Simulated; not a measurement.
Write the native input for the program that does the following.

| Property | Result |
| --- | --- |
| Task | relaxation of cell and atoms |
| Functional | HSE03 |
| Potentials or basis | built-in PAW |
| Cutoff | 420 eV (not typed: the program's choice for these potentials) |
| k mesh | 4 × 4 × 4 |
| Occupations | fermi-dirac, width 0.05 eV |
| Spin | no spin polarisation |

BaO:

```
Ba O
1.0
     0.00000    2.75000    2.75000
     2.75000    0.00000    2.75000
     2.75000    2.75000    0.00000
Ba O
1 1
Direct
  0.00000 0.00000 0.00000
  0.50000 0.50000 0.50000
```

One way to write it, as run:

input.yaml

```yaml
crystal:
  lattice:
    - [0.0, 2.75, 2.75]
    - [2.75, 0.0, 2.75]
    - [2.75, 2.75, 0.0]
  atoms:
    - { symbol: Ba, position: [0.0, 0.0, 0.0] }
    - { symbol: O, position: [0.5, 0.5, 0.5] }
hamiltonian:
  xc: { exchange: pbe, correlation: pbe, exx: { coeff: 0.25, omega: 0.3 } }
  pseudopotentials: { kind: paw }
kpoints:
  mp_grid: { grid: [4, 4, 4] }
scf:
  occupations: { method: fermi_dirac, width: 0.05 }
output:
  forces: true
  stress: true
  eigenvalues: true
relax:
  f_tol: 0.01
  max_steps: 40
  cell: { stress_tol: 0.05 }
```

Potentials or basis: built-in PAW.

Run with:

```sh
$ dft run input.yaml --threads 2 --pin off --max-ram 5632MiB --backend cpu --events-out ev --progress --plain --runs-dir out
```

Results of the run:

```
Relaxed volume                         : 21.18 Å³/atom
Relaxed cell                           : a = 3.913 Å, b = 3.913 Å, c = 3.913 Å, α = 60.00°, β = 60.00°, γ = 60.00°
Space group after relaxing (to 0.05 Å) : Fm-3m (No. 225)
Energy gained by relaxing              : 1.9 meV/atom
Ionic steps                            : 6
Pressure after relaxing                : 0.0 GPa
Band gap on the k mesh                 : 3.06 eV, direct
```

Caveat: the k mesh is coarse (spacing up to 0.49 Å⁻¹), so the values aren't converged, least of all with exact exchange; the plane-wave basis is chosen anew once the cell has moved, so the energies of steps on either side of that aren't comparable; spin-orbit coupling is left out, which moves the levels of the heavy elements; the PAW data sets come from PBE, with cores solved anew for the run's functional, which leaves a small shift of forces and pressure.

Wall time 43 s on 2 threads of Arm Neoverse V1, with other jobs on the host, peak memory 0.66 GiB.
